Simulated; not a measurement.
# Mg2TeS: do energies and stresses tell the same story?

Theory: DFT PBE, scalar-relativistic, plane waves, PAW.

Settings: cutoff 420 eV, Γ-centred mesh 9×9×9 on the computed 4-atom cell, Gaussian smearing of 0.02 eV; no spin polarisation.

Relaxed cell: R3m, a = 4.300 Å, b = 4.300 Å, c = 21.267 Å, α = 90.00°, β = 90.00°, γ = 120.00°, 4 atoms in the primitive cell. Whether it is the stable form of this composition wasn't checked.

Energies at zero smearing and pressures from the stress tensor, at volumes with shape and atoms relaxed:
```json
{"V (Å³/atom)": "24.978", "E − E(first) (meV/atom)": "0.00", "P (GPa)": "6.81"}
{"V (Å³/atom)": "25.829", "E − E(first) (meV/atom)": "-30.42", "P (GPa)": "4.69"}
{"V (Å³/atom)": "26.681", "E − E(first) (meV/atom)": "-50.41", "P (GPa)": "2.88"}
{"V (Å³/atom)": "27.532", "E − E(first) (meV/atom)": "-61.47", "P (GPa)": "1.32"}
{"V (Å³/atom)": "28.384", "E − E(first) (meV/atom)": "-64.85", "P (GPa)": "-0.02"}
{"V (Å³/atom)": "29.235", "E − E(first) (meV/atom)": "-61.63", "P (GPa)": "-1.17"}
{"V (Å³/atom)": "30.087", "E − E(first) (meV/atom)": "-52.75", "P (GPa)": "-2.16"}
{"V (Å³/atom)": "31.222", "E − E(first) (meV/atom)": "-33.45", "P (GPa)": "-3.26"}
```

**Question.** Check P = −dE/dV between neighbouring volumes, and get the bulk modulus from the pressures alone.

**Answer.** With 1 eV/Å³ = 160.2 GPa:
```tsv
middle V (Å³/atom)	−ΔE/ΔV (GPa)	mean P (GPa)
25.403	5.723	5.748
26.255	3.763	3.785
27.106	2.081	2.101
27.958	0.636	0.653
28.809	-0.605	-0.592
29.661	-1.672	-1.661
30.654	-2.724	-2.708
```

The two differ by 0.02 GPa at most. The mean of two end pressures misses the average over a step by about ΔV² P″/12, up to 0.03 GPa here; with that taken off 0.00 GPa remains. Around V = 28.384 Å³/atom, the two neighbours give B = −V ΔP/ΔV = 28.384 × 2.49 / 1.703 = 41.5 GPa, against B0 = 41.3 GPa from the Birch–Murnaghan fit of the energies.

Wall time of the runs with 4 atoms in the input, where recorded: PBE fixed-volume relaxation (7 runs), 55 to 79 s each; PBE cell relaxation, 73 s; PBE single point, 1.8 min. They ran on one thread of Intel Xeon Platinum 8375C (Ice Lake). Launch command: `dft run input.yaml --threads 1 --pin off --max-ram 2560MiB --backend cpu --events-out ev --progress --plain --runs-dir out`. Each time covers all that its run computed. The hosts were shared, and the program was a development build.
